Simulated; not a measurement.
CuO under changes of volume

One of the cells (10.029 Å³/atom); the others are scaled copies at fixed shape and fractional positions:

```
CELL_PARAMETERS angstrom
0.18960 -2.17229 -2.04314
-2.01972 0.10630 -1.95984
2.38320 2.28584 -4.38944
ATOMIC_POSITIONS crystal
Cu 0.45623 0.53069 0.48541
Cu 0.97428 0.98587 0.02436
O 0.80166 0.74472 0.73928
O 0.26782 0.23873 0.25095
```

The cell comes from a database or a generator and needn't be the stable form of this composition.

* Program: an electronic-structure code
* Functional: LDA
* Potentials or basis: built-in PAW
* Cutoff: 420 eV (not typed: the program's choice for these potentials)
* k mesh: 10 × 10 × 5
* Occupations: fermi-dirac, width 0.05 eV
* Spin: no spin polarisation

| volume (Å³/atom) | energy over the lowest point (meV/atom) | pressure (GPa) | largest force (eV/Å) |
| --- | --- | --- | --- |
| 9.427 | 0.00 | -9.5 | 1.805 |
| 9.628 | 14.13 | -12.9 | 1.674 |
| 9.828 | 32.31 | -15.9 | 1.553 |
| 10.029 | 54.08 | -18.6 | 1.442 |
| 10.229 | 78.91 | -20.9 | 1.339 |
| 10.430 | 106.50 | -23.0 | 1.244 |
| 10.631 | ? | ? | ? |

Question: What does the run at 10.631 Å³/atom give?

Answer: Energy over the lowest point 136.49 meV/atom; pressure -24.7 GPa; largest force 1.156 eV/Å.

Worked out: A Birch-Murnaghan fit of order 3 (a polynomial in V^(-2/3)) to the other rows has no minimum within the range. It gives 136.44 meV/atom at 10.631 Å³/atom, against the run's 136.49, and -dE/dV = -24.7 GPa, against -24.7.

Energies are extrapolated to zero smearing.

Caveats: the run has no spin polarisation; the PAW data sets come from PBE, with cores solved anew for the run's functional, which leaves a small shift of forces and pressure; forces of over 1 eV/Å show positions far from the minimum, so gaps and moduli don't describe the material at rest.

Run times: 7 timed runs behind this (LDA single point; inputs of 4 atoms) took 15 to 21 s of wall time each (median 19 s), on 2 threads of Arm Neoverse V1. Launch command: `dft run input.yaml --threads 2 --pin off --max-ram 5632MiB --backend cpu --events-out ev --progress --plain --runs-dir out`. The hosts were shared, and the program was a development build.
